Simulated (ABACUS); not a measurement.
Here is an ABACUS 3.10.1 calculation.

INPUT

```
INPUT_PARAMETERS
suffix              ZrGeSb
calculation         scf
basis_type          pw
pseudo_dir          ./
symmetry            1
dft_functional      pbe
ecutwfc             81
pseudo_rcut         10
nspin               1
nbands              50
ks_solver           dav
smearing_method     fd
smearing_sigma      0.00367493
scf_thr             1e-08
scf_nmax            100
mixing_type         broyden
mixing_beta         0.7
cal_force           1
cal_stress          1
out_chg             1
out_pot             2
out_elf             1
```

STRU

```
ATOMIC_SPECIES
Sb 121.7600 Sb.upf
Zr 91.2240 Zr.upf
Ge 72.6300 Ge.upf

LATTICE_CONSTANT
1.8897261246

LATTICE_VECTORS
3.8216288300 0.0000000000 0.0000000000
0.0000000000 3.8216288300 0.0000000000
0.0000000000 0.0000000000 8.7151509300

ATOMIC_POSITIONS
Direct

Sb
0.0
2
0.0000000000 0.5000000000 0.3883253400 1 1 1
0.5000000000 0.0000000000 0.6116746600 1 1 1

Zr
0.0
2
0.0000000000 0.5000000000 0.7505892900 1 1 1
0.5000000000 0.0000000000 0.2494107100 1 1 1

Ge
0.0
2
0.0000000000 0.0000000000 0.0000000000 1 1 1
0.5000000000 0.5000000000 0.0000000000 1 1 1
```

KPT

```
K_POINTS
0
Gamma
7 7 3 0 0 0
```

Potentials or basis: PseudoDojo NC SR 0.4.1 PBE standard, plane waves.

Run with:

```bash
$ OMP_NUM_THREADS=1 mpirun -np 4 abacus > log
```

**Question.** Estimate the pressure.

**Answer.** 1.0 GPa.

**Question.** Estimate the largest force.

**Answer.** 0.043 eV/Å.

**Question.** Predict the band gap on the k mesh.

**Answer.** None (metal or under the smearing width).

Forces on the atoms (eV/Å):
```
Sb   0.000  0.000  0.025
Sb   0.000  0.000 -0.025
Zr   0.000  0.000 -0.043
Zr   0.000  0.000  0.043
Ge   0.000  0.000  0.000
Ge   0.000  0.000  0.000
```

Caveat: there are fewer bands than atomic start orbitals, so a level may be missed at k points of high symmetry. Spin-orbit coupling is left out, which matters for the levels of Sb.

Run time: the PBE single point behind this (6 atoms in its input) took 43 s on 4 MPI ranks of AMD EPYC 9B14 (Zen 4). The host was shared, so the time is rough.
